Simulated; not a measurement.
Level of theory: DFT PBE, scalar-relativistic, plane waves, PAW. Settings: cutoff 420 eV, Γ-centred meshes spaced at most about 0.3 Å⁻¹, and about 0.25 Å⁻¹ or finer for metals (2π included), Gaussian smearing. No spin polarisation.

All energies are static (0 K, no zero-point motion).

Question: Which of these relaxed structures of Al2Cu is the lowest in energy?
A. Space group P6/mmm (No. 191), hexagonal, a = 5.467 Å, c = 4.028 Å. Al on a site of symmetry mmm has 4 Cu at 2.56 Å and 6 Al at 2.73 Å; Al on a site of symmetry 6/mmm is surrounded by 6 Al at 2.73 Å; Cu is surrounded by 6 Al at 2.56 Å.
B. Space group Fm-3m (No. 225), cubic, a = 5.783 Å. Around Al lie 4 Cu at 2.50 Å and 6 Al at 2.89 Å; around Cu lie 8 Al at 2.50 Å.
C. Space group Cmcm (No. 63), orthorhombic, a = 8.282 Å, b = 4.676 Å, c = 4.575 Å. Al is surrounded by 5 Cu at 2.64–2.81 Å and 7 Al at 2.67–2.88 Å; Cu is surrounded by 10 Al at 2.64–2.81 Å and 2 Cu at 2.81 Å.
D. Space group P2/m (No. 10), monoclinic, a = 2.803 Å, b = 2.836 Å, c = 5.891 Å, β = 103.0°. Al has 4 Cu at 2.59–2.61 Å, 6 Al at 2.75–2.84 Å and 1 Al at 3.34 Å; Cu has 8 Al at 2.59–2.61 Å and 4 Cu at 2.80–2.84 Å.

Answer: B. The next of these, D, lies 78 meV/atom higher. Forms: B fluorite type, Fm-3m; D P2/m; C Cmcm; A P6/mmm. Counting all near atoms (those within 1.25 times the shortest distance at each site; a plus sign parts nearer from farther groups; a slash parts the counts of unlike sites): B has Al 4+6, Cu 8; D has Al 10, Cu 12; C has Al 12, Cu 12; A has Al 6/10, Cu 6+3. Origin: A and C, invented; B, reached from a Materials Project cell (its symmetry changed), among other starts; D, invented, then shaken at random and relaxed again.

Cells relaxed within their symmetry can be saddle points. Some candidate types were left out of the draw beforehand, so a known form may be missing.
